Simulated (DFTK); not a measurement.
Crystal: YSb.

```
Sb Y
1.0
     0.00000    3.09500    3.09500
     3.09500    0.00000    3.09500
     3.09500    3.09500    0.00000
Sb Y
1 1
Direct
  0.00000 0.00000 0.00000
  0.50000 0.50000 0.50000
```

| Property | Result |
| --- | --- |
| Program | DFTK 0.8.2 |
| Task | single point |
| Functional | PBEsol |
| Potentials or basis | dojo.nc.sr.pbesol.v0_4_1.standard.upf (PBEsol) |
| Cutoff | 1088 eV |
| k mesh | 8 × 8 × 8 |
| Occupations | fermi-dirac, width 0.05 eV |
| Spin | no spin polarisation |

On this cell: pressure -2.2 GPa; largest force zero by symmetry; band gap on the k mesh none (metal or under the smearing width).

The same run follows on a disturbed copy (atoms moved at random, drawn with an rms of 0.05 Å):

```
Sb Y
1.0
     0.00000    3.09500    3.09500
     3.09500    0.00000    3.09500
     3.09500    3.09500    0.00000
Sb Y
1 1
Direct
  0.99456 0.00094 0.99519
  0.50423 0.49907 0.50558
```

What changes?

The energy (extrapolated to zero smearing) moves by +6.1 meV/atom; pressure -2.1 GPa; largest force 0.338 eV/Å; band gap on the k mesh none (metal or under the smearing width).

Forces in eV/Å, atoms in the order of the input:
```
Sb   0.123  0.294  0.113
Y   -0.123 -0.294 -0.113
```

Stress tensor (GPa, compression positive):
```
-2.14 -0.05 -0.02
-0.05 -1.91 -0.04
-0.02 -0.04 -2.15
```

Cost: of two timed runs behind this (PBEsol single point; inputs of 2 atoms), the shorter took 2.5 min of wall time and the longer 30 min, on one thread of Intel Xeon 6975P-C (Granite Rapids) or Intel Xeon Platinum 8488C (Sapphire Rapids). Launch command: `julia --threads=1 run.jl`. The hosts were shared with other jobs.
